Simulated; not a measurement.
Wanted: the native input for a run.

| Quantity | Value |
| --- | --- |
| Task | projected density of states |
| Functional | r2SCAN0 |
| Potentials or basis | built-in PAW |
| Cutoff | 500 eV (not typed: the program's choice for these potentials) |
| k mesh | 4 × 4 × 4 |
| Occupations | fermi-dirac, width 0.05 eV |
| Spin | no spin polarisation |

The system is TiPd3.

```
CELL_PARAMETERS angstrom
3.82000 0.00000 0.00000
0.00000 3.82000 0.00000
0.00000 0.00000 3.82000
ATOMIC_POSITIONS crystal
Pd 0.50000 0.50000 0.00000
Pd 0.50000 0.00000 0.50000
Pd 0.00000 0.50000 0.50000
Ti 0.00000 0.00000 0.00000
```

These files were run (other wordings do the same):

input.yaml

```yaml
crystal:
  lattice:
    - [3.82, 0.0, 0.0]
    - [0.0, 3.82, 0.0]
    - [0.0, 0.0, 3.82]
  atoms:
    - { symbol: Pd, position: [0.5, 0.5, 0.0] }
    - { symbol: Pd, position: [0.5, 0.0, 0.5] }
    - { symbol: Pd, position: [0.0, 0.5, 0.5] }
    - { symbol: Ti, position: [0.0, 0.0, 0.0] }
hamiltonian:
  xc: r2scan0
  pseudopotentials: { kind: paw }
kpoints:
  mp_grid: { grid: [4, 4, 4] }
scf:
  occupations: { method: fermi_dirac, width: 0.05 }
  n_extra_bands: 10
output:
  forces: true
  stress: true
  eigenvalues: true
  dos: { projected: true, de: 0.05 }
```

Potentials or basis: built-in PAW.

The run is started by

```sh
$ dft run input.yaml --threads 2 --pin off --max-ram 5632MiB --backend cpu --events-out ev --progress --plain --runs-dir out
```

It gave:

```yaml
Pressure: 8.9 GPa
Band_gap_on_the_k_mesh: none (metal or under the smearing width)
Density_of_states_at_the_Fermi_level: 0.08 states/eV per cell
```

Caveat: the k mesh is coarse (spacing up to 0.41 Å⁻¹), so the values aren't converged, least of all with exact exchange; the pressure holds a Pulay correction of +0.4 GPa for the finite cutoff; the PAW data sets come from PBE, with cores solved anew for the run's functional, which leaves a small shift of forces and pressure; the density of states is complete only up to the lowest level of the last band computed; the thresholds are loose for stress.

Run time: 38 s on 2 threads of Intel(R) Xeon(R) Platinum 8375C CPU @ 2.90GHz (Ice Lake), on a shared host, peak memory 1.3 GiB.
